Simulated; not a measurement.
CaTl: do energies and stresses tell the same story?

Theory: DFT PBE, scalar-relativistic, plane waves, PAW.

Plane waves to 420 eV, a k mesh through Γ of 12×12×12 on the computed 2-atom cell and Gaussian smearing (0.10 eV); no spin polarisation.

Relaxed cell: Pm-3m, a = 3.900 Å, b = 3.900 Å, c = 3.900 Å, α = 90.00°, β = 90.00°, γ = 90.00°, 2 atoms in the primitive cell. Whether it is the stable form of this composition wasn't checked.

Energies at zero smearing and pressures from the stress tensor, at volumes with shape and atoms relaxed:
```tsv
V (Å³/atom)	E − E(first) (meV/atom)	P (GPa)
26.096	0.00	5.39
26.986	-25.00	3.67
27.876	-41.24	2.24
28.765	-50.18	1.03
29.655	-52.96	0.02
30.545	-50.47	-0.85
31.434	-43.55	-1.58
32.621	-28.65	-2.37
```

Question: Check P = −dE/dV between neighbouring volumes, and get the bulk modulus from the pressures alone.

Answer: With 1 eV/Å³ = 160.2 GPa:
```
middle V (Å³/atom)  −ΔE/ΔV (GPa) mean P (GPa)
            26.541         4.502         4.532
            27.431         2.926         2.956
            28.321         1.610         1.636
            29.210         0.500         0.525
            30.100        -0.447        -0.416
            30.990        -1.247        -1.213
            32.028        -2.013        -1.976
```

The two differ by 0.04 GPa at most. The mean of two end pressures misses the average over a step by about ΔV² P″/12, up to 0.03 GPa here; with that taken off 0.02 GPa remains. Around V = 29.655 Å³/atom, the two neighbours give B = −V ΔP/ΔV = 29.655 × 1.88 / 1.779 = 31.4 GPa, against B0 = 31.3 GPa from the Birch–Murnaghan fit of the energies.

Spin–orbit coupling is left out, which can shift energies with elements as heavy as these.

Wall times with 2 atoms in the input, where recorded: PBE single point (8 runs), 3.1 to 17 s each; PBE cell relaxation, 16 s. They ran on one thread of Arm Neoverse V2. Launch command: `dft run input.yaml --threads 1 --pin off --max-ram 2560MiB --backend cpu --events-out ev --progress --plain --runs-dir out`. This isn't a like-for-like benchmark. The hosts were shared, so the times are rough. The program was a development build.
